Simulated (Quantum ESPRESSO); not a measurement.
# LiMnAs (P4/nmm) in Quantum ESPRESSO: a series of runs

Runs on LiMnAs. Level: LDA. Tasks: single point, equation of state.

All numbers are computed with Quantum ESPRESSO 7.5; they aren't measurements. Logs are shortened: lines on timing, memory, paths and dates and some standing lists are left out, and cuts for length are marked.

## Step 1: The crystal as given

It takes space group P4/nmm (No. 129, tetragonal). The conventional cell has a = 4.263 Å, b = 4.263 Å, c = 6.179 Å, α = 90.00°, β = 90.00°, γ = 90.00°. As (site symmetry 4mm) has 4 Mn at 2.60 Å and 4 Li at 2.66 Å as nearest neighbours. Around Mn (site symmetry -4m2) lie 4 As at 2.60 Å. Around Li (site symmetry -4m2) lie 4 As at 2.66 Å and 4 Li at 3.01 Å.

## Step 2: Single point, LDA, collinear spin, ferromagnetic start, 17.59 Å³/atom

pw.in reads:

```
&CONTROL
  calculation = 'scf'
  prefix = 'pwscf'
  outdir = './tmp'
  pseudo_dir = './pseudo'
  tstress = .true.
  disk_io = 'nowf'
/
&SYSTEM
  ibrav = 0
  nat = 6
  ntyp = 3
  ecutwfc = 45
  ecutrho = 360
  nbnd = 35
  occupations = 'smearing'
  smearing = 'fd'
  degauss = 0.00367493
  nspin = 2
  starting_magnetization(1) = 0
  starting_magnetization(2) = 0.2667
  starting_magnetization(3) = 0
/
&ELECTRONS
  conv_thr = 1.2d-09
  electron_maxstep = 120
  mixing_beta = 0.3
/
ATOMIC_SPECIES
As    74.9216 as_lda_v1.uspp.F.UPF
Mn    54.9380 mn_lda_v1.5.uspp.F.UPF
Li     6.9400 li_lda_v1.4.uspp.F.UPF
CELL_PARAMETERS angstrom
   4.1759755815    0.0000000000    0.0000000000
   0.0000000000    4.1759755815    0.0000000000
   0.0000000000    0.0000000000    6.0528625658
ATOMIC_POSITIONS crystal
As     0.5000000000    0.0000000000    0.2420000000
As     0.0000000000    0.5000000000    0.7580000000
Mn     0.5000000000    0.5000000000    0.0000000000
Mn     0.0000000000    0.0000000000    0.0000000000
Li     0.5000000000    0.5000000000    0.5000000000
Li     0.0000000000    0.0000000000    0.5000000000
K_POINTS automatic
5 5 4 0 0 0
```

Potentials or basis: GBRV 1.5 LDA.

On the command line:

```bash
$ OMP_NUM_THREADS=1 mpirun -n 2 pw.x -nk 2 -in pw.in > pw.out
```

pw.out:

```text
This program is part of the open-source Quantum ESPRESSO suite
     for quantum simulation of materials; please cite
[... 13 lines left out ...]
     --------------------
     sticks:   dense  smooth     PW     G-vecs:    dense   smooth      PW
     Sum        1781     885    261                82105    29101    4559

     Using Slab Decomposition

     bravais-lattice index     =            0
     lattice parameter (alat)  =       7.8915  a.u.
     unit-cell volume          =     712.3170 (a.u.)^3
     number of atoms/cell      =            6
     number of atomic types    =            3
     number of electrons       =        46.00
     number of Kohn-Sham states=           35
     kinetic-energy cutoff     =      45.0000  Ry
     charge density cutoff     =     360.0000  Ry
     scf convergence threshold =      1.2E-09
     mixing beta               =       0.3000
     number of iterations used =            8  plain     mixing
     Exchange-correlation=  SLA  PZ   NOGX NOGC
                           (   1   1   0   0   0   0   0)

     celldm(1)=   7.891450  celldm(2)=   0.000000  celldm(3)=   0.000000
     celldm(4)=   0.000000  celldm(5)=   0.000000  celldm(6)=   0.000000

     crystal axes: (cart. coord. in units of alat)
               a(1) = (   1.000000   0.000000   0.000000 )
               a(2) = (   0.000000   1.000000   0.000000 )
               a(3) = (   0.000000   0.000000   1.449449 )

     reciprocal axes: (cart. coord. in units 2 pi/alat)
               b(1) = (  1.000000  0.000000  0.000000 )
               b(2) = (  0.000000  1.000000  0.000000 )
               b(3) = (  0.000000  0.000000  0.689917 )

     PseudoPot. # 1 for As read from file:
     as_lda_v1.uspp.F.UPF
     Pseudo is Ultrasoft + core correction, Zval =  5.0
     Generated by new atomic code, or converted to UPF format
     Using radial grid of  875 points,  6 beta functions with:
                l(1) =   0
                l(2) =   0
                l(3) =   1
                l(4) =   1
                l(5) =   2
                l(6) =   2
     Q(r) pseudized with  8 coefficients,  rinner =    1.300   1.300   1.300
                                                       1.300   1.300

     PseudoPot. # 2 for Mn read from file:
     mn_lda_v1.5.uspp.F.UPF
     Pseudo is Ultrasoft + core correction, Zval = 15.0
     Generated by new atomic code, or converted to UPF format
     Using radial grid of  859 points,  6 beta functions with:
                l(1) =   0
                l(2) =   0
                l(3) =   1
                l(4) =   1
                l(5) =   2
                l(6) =   2
     Q(r) pseudized with  8 coefficients,  rinner =    0.950   0.950   0.950
[... 27 lines left out ...]
   Cartesian axes

     site n.     atom                  positions (alat units)
         1        As     tau(   1) = (   0.5000000   0.0000000   0.3507666  )
         2        As     tau(   2) = (   0.0000000   0.5000000   1.0986821  )
         3        Mn     tau(   3) = (   0.5000000   0.5000000   0.0000000  )
         4        Mn     tau(   4) = (   0.0000000   0.0000000   0.0000000  )
         5        Li     tau(   5) = (   0.5000000   0.5000000   0.7247244  )
         6        Li     tau(   6) = (   0.0000000   0.0000000   0.7247244  )

     number of k points=    18  Fermi-Dirac smearing, width (Ry)=  0.0037
                       cart. coord. in units 2pi/alat
        k(    1) = (   0.0000000   0.0000000   0.0000000), wk =   0.0100000
        k(    2) = (   0.0000000   0.0000000   0.1724794), wk =   0.0200000
        k(    3) = (   0.0000000   0.0000000  -0.3449587), wk =   0.0100000
        k(    4) = (   0.0000000   0.2000000   0.0000000), wk =   0.0400000
        k(    5) = (   0.0000000   0.2000000   0.1724794), wk =   0.0800000
        k(    6) = (   0.0000000   0.2000000  -0.3449587), wk =   0.0400000
[... 10 lines left out ...]
        k(   17) = (   0.4000000   0.4000000   0.1724794), wk =   0.0800000
        k(   18) = (   0.4000000   0.4000000  -0.3449587), wk =   0.0400000

     Dense  grid:    82105 G-vectors     FFT dimensions: (  48,  48,  72)

     Smooth grid:    29101 G-vectors     FFT dimensions: (  36,  36,  50)

     Check: negative core charge=   -0.000006
     Generating pointlists ...
     new r_m :   0.2519 (alat units)  1.9882 (a.u.) for type    1
     new r_m :   0.2519 (alat units)  1.9882 (a.u.) for type    2
     new r_m :   0.2576 (alat units)  2.0325 (a.u.) for type    3

     Initial potential from superposition of free atoms

     starting charge      44.0979, renormalised to      46.0000
     Starting wfcs are   44 randomized atomic wfcs

     Self-consistent Calculation

     iteration #  1     ecut=    45.00 Ry     beta= 0.30
     Davidson diagonalization with overlap
     ethr =  1.00E-02,  avg # of iterations =  3.5

     total energy              =    -521.63223253 Ry
     estimated scf accuracy    <      24.18795530 Ry
[... 154 lines left out ...]
     iteration # 17     ecut=    45.00 Ry     beta= 0.30
     Davidson diagonalization with overlap
     ethr =  2.83E-12,  avg # of iterations =  4.6

     Magnetic moment per site  (integrated on atomic sphere of radius R)
     atom   1 (R=0.252)  charge=  2.9973  magn= -0.0624
     atom   2 (R=0.252)  charge=  2.9973  magn= -0.0624
     atom   3 (R=0.252)  charge= 13.2837  magn=  3.1370
     atom   4 (R=0.252)  charge= 13.2837  magn=  3.1370
     atom   5 (R=0.258)  charge=  2.4216  magn=  0.0168
     atom   6 (R=0.258)  charge=  2.4216  magn=  0.0168

     End of self-consistent calculation

 ------ SPIN UP ------------

          k = 0.0000 0.0000 0.0000 (  3637 PWs)   bands (ev):

   -72.9133 -72.9024 -42.1997 -42.1867 -41.9607 -41.9607 -41.9010 -41.9010
   -38.2468 -38.2250  -4.7313  -3.6733   2.1088   3.2786   3.5048   3.5048
     4.1507   4.1507   4.2321   5.0927   5.3876   5.8410   5.9214   5.9214
     6.5238   7.6455   8.5626   8.5626   8.7533   9.7297  10.8012  10.9336
    11.0038  11.0038  16.1811
[... 131 lines left out ...]
   -72.9084 -72.9073 -42.1936 -42.1924 -41.9676 -41.9619 -41.9016 -41.8959
   -38.2366 -38.2345  -3.6953  -3.6406   2.1388   2.3588   3.4334   3.6863
     3.9402   4.0694   4.5670   4.6128   4.7980   4.8226   5.3613   5.4729
     5.8169   5.9628   6.7499   6.9508  10.7856  11.5618  11.8164  12.4797
    12.9246  13.7027  13.9450

 ------ SPIN DOWN ----------

          k = 0.0000 0.0000 0.0000 (  3637 PWs)   bands (ev):

   -69.4775 -69.4648 -38.7944 -38.7782 -38.6815 -38.6815 -38.6109 -38.6109
   -38.2338 -38.2121  -4.6267  -3.6176   2.6103   4.5001   4.5936   4.5936
     4.8036   4.8036   6.4560   7.5875   7.7797   8.0340   8.3864   8.3864
     8.8241   8.9828   9.3729  10.0364  10.0364  11.1570  11.3567  11.3567
    11.3670  12.0688  16.7411
[... 131 lines left out ...]
   -69.4717 -69.4705 -38.7870 -38.7855 -38.6902 -38.6835 -38.6115 -38.6047
   -38.2234 -38.2213  -3.6377  -3.5897   2.6615   2.9180   3.6277   4.0865
     4.3857   4.6686   6.7171   6.9288   7.0385   7.1001   8.1072   8.1768
     8.2854   8.3368   9.4090   9.4108  11.2320  11.7608  12.5733  13.3028
    13.7608  14.0229  14.6029

     the Fermi energy is     7.1199 ev

!    total energy              =    -530.64654904 Ry
     estimated scf accuracy    <          1.2E-10 Ry
     smearing contrib. (-TS)   =      -0.00319414 Ry
     internal energy E=F+TS    =    -530.64335490 Ry

     The total energy is F=E-TS. E is the sum of the following terms:
     one-electron contribution =    -386.25132270 Ry
     hartree contribution      =     202.43589310 Ry
     xc contribution           =    -121.23975843 Ry
     ewald contribution        =    -225.58816687 Ry

     total magnetization       =     6.67 Bohr mag/cell
     absolute magnetization    =     7.03 Bohr mag/cell

     convergence has been achieved in  17 iterations

     Computing stress (Cartesian axis) and pressure

          total   stress  (Ry/bohr**3)                   (kbar)     P=      -83.13
  -0.00058664   0.00000000   0.00000000          -86.30        0.00        0.00
   0.00000000  -0.00058664   0.00000000            0.00      -86.30        0.00
   0.00000000   0.00000000  -0.00052199            0.00        0.00      -76.79

=------------------------------------------------------------------------------=
   JOB DONE.
=------------------------------------------------------------------------------=
```

Wall time 91 s (2 MPI ranks of Arm Neoverse V1, shared host); peak memory 0.58 GiB.

Results:

- Free energy: -7219.8141 eV
- Pressure: -8.3 GPa
- Band gap on the k mesh: none (metal or under the smearing width)
- Net moment: 6.67 μB per cell
- Absolute moment: 7.03 μB per cell
- Site moments: As -0.06; Mn +3.14; Li +0.02 μB
- Valence electrons inside the program's atomic spheres: As 3.00; Mn 13.28; Li 2.42

Caveat: only a ferromagnetic start was run, and an antiferromagnetic order may lie lower in energy.

## Step 3: Single point, LDA, collinear spin, ferromagnetic start, 17.97 Å³/atom

pw.in, as its differences from that of step 2:

```diff
@@ -33,5 +33,5 @@
 CELL_PARAMETERS angstrom
-   4.1759755815    0.0000000000    0.0000000000
-   0.0000000000    4.1759755815    0.0000000000
-   0.0000000000    0.0000000000    6.0528625658
+   4.2053848291    0.0000000000    0.0000000000
+   0.0000000000    4.2053848291    0.0000000000
+   0.0000000000    0.0000000000    6.0954897629
 ATOMIC_POSITIONS crystal
```

Potentials or basis: GBRV 1.5 LDA.

On the command line:

```bash
$ OMP_NUM_THREADS=1 mpirun -n 2 pw.x -nk 2 -in pw.in > pw.out
```

Wall time 89 s (2 MPI ranks of Arm Neoverse V1, shared host); peak memory 0.58 GiB.

It converged, with:

```
Free energy                                           : -7219.7014 eV
Pressure                                              : -8.0 GPa
Band gap on the k mesh                                : none (metal or under the smearing width)
Net moment                                            : 7.18 μB per cell
Absolute moment                                       : 7.46 μB per cell
Site moments                                          : As -0.05; Mn +3.33; Li +0.02 μB
Valence electrons inside the program's atomic spheres : As 3.04; Mn 13.30; Li 2.42
```

Caveat: only a ferromagnetic start was run, and an antiferromagnetic order may lie lower in energy.

## Step 4: Single point, LDA, collinear spin, ferromagnetic start, 18.34 Å³/atom

pw.in, as its differences from that of step 3:

```diff
@@ -33,5 +33,5 @@
 CELL_PARAMETERS angstrom
-   4.2053848291    0.0000000000    0.0000000000
-   0.0000000000    4.2053848291    0.0000000000
-   0.0000000000    0.0000000000    6.0954897629
+   4.2343883997    0.0000000000    0.0000000000
+   0.0000000000    4.2343883997    0.0000000000
+   0.0000000000    0.0000000000    6.1375289518
 ATOMIC_POSITIONS crystal
```

On the command line:

```bash
$ OMP_NUM_THREADS=1 mpirun -n 2 pw.x -nk 2 -in pw.in > pw.out
```

It took 91 s on 2 MPI ranks of Arm Neoverse V1, shared host; peak memory 0.6 GiB.

The run converged. Its results:

```
Free energy                                           : -7219.5934 eV
Pressure                                              : -7.7 GPa
Band gap on the k mesh                                : none (metal or under the smearing width)
Net moment                                            : 7.63 μB per cell
Absolute moment                                       : 7.85 μB per cell
Site moments                                          : As -0.03; Mn +3.50; Li +0.03 μB
Valence electrons inside the program's atomic spheres : As 3.07; Mn 13.31; Li 2.42
```

Caveat: only a ferromagnetic start was run, and an antiferromagnetic order may lie lower in energy.

## Step 5: Single point, LDA, collinear spin, ferromagnetic start, 18.72 Å³/atom

pw.in, as its differences from that of step 4:

```diff
@@ -33,5 +33,5 @@
 CELL_PARAMETERS angstrom
-   4.2343883997    0.0000000000    0.0000000000
-   0.0000000000    4.2343883997    0.0000000000
-   0.0000000000    0.0000000000    6.1375289518
+   4.2630000000    0.0000000000    0.0000000000
+   0.0000000000    4.2630000000    0.0000000000
+   0.0000000000    0.0000000000    6.1790000000
 ATOMIC_POSITIONS crystal
```

On the command line:

```bash
$ OMP_NUM_THREADS=1 mpirun -n 2 pw.x -nk 2 -in pw.in > pw.out
```

It took 99 s on 2 MPI ranks of Arm Neoverse V1, shared host; peak memory 0.6 GiB.

Results (log left out):

| Property | Result |
| --- | --- |
| Free energy | -7219.4879 eV |
| Pressure | -7.6 GPa |
| Band gap on the k mesh | none (metal or under the smearing width) |
| Net moment | 7.99 μB per cell |
| Absolute moment | 8.16 μB per cell |
| Site moments | As -0.02; Mn +3.63; Li +0.03 μB |
| Valence electrons inside the program's atomic spheres | As 3.11; Mn 13.32; Li 2.41 |

Caveat: only a ferromagnetic start was run, and an antiferromagnetic order may lie lower in energy.

## Step 6: Single point, LDA, collinear spin, ferromagnetic start, 19.09 Å³/atom

pw.in, as its differences from that of step 5:

```diff
@@ -33,5 +33,5 @@
 CELL_PARAMETERS angstrom
-   4.2630000000    0.0000000000    0.0000000000
-   0.0000000000    4.2630000000    0.0000000000
-   0.0000000000    0.0000000000    6.1790000000
+   4.2912326109    0.0000000000    0.0000000000
+   0.0000000000    4.2912326109    0.0000000000
+   0.0000000000    0.0000000000    6.2199217224
 ATOMIC_POSITIONS crystal
```

Potentials or basis: GBRV 1.5 LDA.

On the command line:

```bash
$ OMP_NUM_THREADS=1 mpirun -n 2 pw.x -nk 2 -in pw.in > pw.out
```

It took 99 s on 2 MPI ranks of Arm Neoverse V1, shared host; peak memory 0.6 GiB.

The run converged. Its results:

```yaml
Free_energy: -7219.3808 eV
Pressure: -7.9 GPa
Band_gap_on_the_k_mesh: none (metal or under the smearing width)
Net_moment: 8.20 μB per cell
Absolute_moment: 8.35 μB per cell
Site_moments: As -0.01; Mn +3.71; Li +0.03 μB
Valence_electrons_inside_the_program's_atomic_spheres: As 3.14; Mn 13.33; Li 2.41
```

Caveat: only a ferromagnetic start was run, and an antiferromagnetic order may lie lower in energy.

## Step 7: Single point, LDA, collinear spin, ferromagnetic start, 19.46 Å³/atom

pw.in, as its differences from that of step 6:

```diff
@@ -33,5 +33,5 @@
 CELL_PARAMETERS angstrom
-   4.2912326109    0.0000000000    0.0000000000
-   0.0000000000    4.2912326109    0.0000000000
-   0.0000000000    0.0000000000    6.2199217224
+   4.3190985385    0.0000000000    0.0000000000
+   0.0000000000    4.3190985385    0.0000000000
+   0.0000000000    0.0000000000    6.2603119562
 ATOMIC_POSITIONS crystal
```

On the command line:

```bash
$ OMP_NUM_THREADS=1 mpirun -n 2 pw.x -nk 2 -in pw.in > pw.out
```

Wall time 1.8 min (2 MPI ranks of Arm Neoverse V1, shared host); peak memory 0.62 GiB.

Results (log left out):

* Free energy: -7219.2693 eV
* Pressure: -8.2 GPa
* Band gap on the k mesh: none (metal or under the smearing width)
* Net moment: 8.37 μB per cell
* Absolute moment: 8.49 μB per cell
* Site moments: As -0.01; Mn +3.78; Li +0.03 μB
* Valence electrons inside the program's atomic spheres: As 3.17; Mn 13.34; Li 2.41

Caveat: only a ferromagnetic start was run, and an antiferromagnetic order may lie lower in energy.

## Step 8: Single point, LDA, collinear spin, ferromagnetic start, 19.84 Å³/atom

pw.in, as its differences from that of step 7:

```diff
@@ -33,5 +33,5 @@
 CELL_PARAMETERS angstrom
-   4.3190985385    0.0000000000    0.0000000000
-   0.0000000000    4.3190985385    0.0000000000
-   0.0000000000    0.0000000000    6.2603119562
+   4.3466094620    0.0000000000    0.0000000000
+   0.0000000000    4.3466094620    0.0000000000
+   0.0000000000    0.0000000000    6.3001876297
 ATOMIC_POSITIONS crystal
```

On the command line:

```bash
$ OMP_NUM_THREADS=1 mpirun -n 2 pw.x -nk 2 -in pw.in > pw.out
```

Wall time 1.8 min (2 MPI ranks of Arm Neoverse V1, shared host); peak memory 0.64 GiB.

Results (log left out):

* Free energy: -7219.1536 eV
* Pressure: -8.5 GPa
* Band gap on the k mesh: none (metal or under the smearing width)
* Net moment: 8.54 μB per cell
* Absolute moment: 8.64 μB per cell
* Site moments: As -0.00; Mn +3.85; Li +0.03 μB
* Valence electrons inside the program's atomic spheres: As 3.20; Mn 13.35; Li 2.41

Caveat: only a ferromagnetic start was run, and an antiferromagnetic order may lie lower in energy.

## Step 9: Equation of state, LDA, collinear spin, ferromagnetic start

Potentials or basis: GBRV 1.5 LDA.

This step only gathers the single runs of the series.

What came out:

* Equilibrium volume: outside the volumes run

Energy against volume, from the lowest point:
| volume (Å³/atom) | energy (meV/atom) |
| --- | --- |
| 17.592 | 0.00 |
| 17.967 | 18.78 |
| 18.341 | 36.78 |
| 18.715 | 54.37 |
| 19.090 | 72.22 |
| 19.464 | 90.80 |
| 19.838 | 110.08 |
